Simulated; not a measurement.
# YCo2 (Fd-3m): equation of state

One table from this session's results is given with a row withheld; the runs are named, their logs left out.

Method: DFT PBE, scalar-relativistic, plane waves, PAW.

Spin polarisation is switched off on purpose; where the compound carries moments, volume, stiffness and gap are then not the real material's.

### The structure to begin with

Symmetry: Fd-3m, No. 227, cubic system. Conventional cell: a = 7.110 Å, b = 7.110 Å, c = 7.110 Å, α = 90.00°, β = 90.00°, γ = 90.00°. Y (site symmetry -43m) has 12 Co at 2.95 Å and 4 Y at 3.08 Å as nearest neighbours. Around Co (site symmetry -3m) lie 6 Co at 2.51 Å.

As a file:

```
Y Co
1.0
     0.00000    3.55513    3.55513
     3.55513    0.00000    3.55513
     3.55513    3.55513    0.00000
Y Co
2 4
Cartesian
  0.0000 0.0000 0.0000
  1.7776 1.7776 1.7776
  4.4439 4.4439 4.4439
  4.4439 2.6663 2.6663
  2.6663 2.6663 4.4439
  2.6663 4.4439 2.6663
```

This cell comes from an earlier session at PBE: 14.978 Å³/atom at 0.00 GPa, on a 10×10×10 mesh.

Volume factors to run: 0.980, 1.020, 0.960, 1.040.

Set-up of the first run:

File input.yaml:

```yaml
crystal:
  lattice:
    - [0.0, 3.531268903, 3.531268903]
    - [3.531268903, 0.0, 3.531268903]
    - [3.531268903, 3.531268903, 0.0]
  atoms:
    - { symbol: "Y", position: [0.0, 0.0, 0.0] }
    - { symbol: "Y", position: [0.25, 0.25, 0.25] }
    - { symbol: Co, position: [0.625, 0.625, 0.625] }
    - { symbol: Co, position: [0.125, 0.625, 0.625] }
    - { symbol: Co, position: [0.625, 0.625, 0.125] }
    - { symbol: Co, position: [0.625, 0.125, 0.625] }
basis:
  ecutwfc: 420
  ecutrho_ratio: 4
kpoints:
  mp_grid: { grid: [10, 10, 10] }
hamiltonian:
  xc: pbe
scf:
  occupations: { method: gaussian, width: 0.05 }
output:
  forces: true
  stress: true
  eigenvalues: true
```

Started as:

```sh
$ dft run input.yaml --threads 1 --pin off --max-ram 2560MiB --backend cpu --events-out ev --progress --plain --runs-dir out
```

Among the steps run: Volume × 0.980; Volume × 1.020; At 0.960 of the relaxed volume; Volume × 1.040.

One of the session's tables, all rows but one given; the rest of the session is left out.

It belongs to the step «Energy and pressure against volume». 

```
volume (Å³/atom)  energy (meV/atom)  pressure (GPa)
          14.379              10.69            5.96
          14.678                  ?               ?
          14.978               0.00            0.00
          15.277               2.44           -2.54
          15.577               9.40           -4.83
```

Estimate the missing values for volume (Å³/atom) = 14.678.

Worked estimate for «energy (meV/atom)». A straight line through the neighbours (14.379, 10.69) and (14.978, 0.00) gives 10.69 + (0.00 − 10.69) × (14.678 − 14.379) / (14.978 − 14.379) = 5.35; a parabola fitted to 3 rows on both sides gives 2.76.

As computed: energy (meV/atom): 2.56; pressure (GPa): 2.82. In «energy (meV/atom)» the line misses by +2.79 and the parabola by +0.20.

Timing: 5 of the runs behind this (inputs of 6 atoms) took 13 s to 1.9 min of wall time each (median 14 s), on one thread of Arm Neoverse V1. The hosts were shared, so the times are rough. The program was a development build.
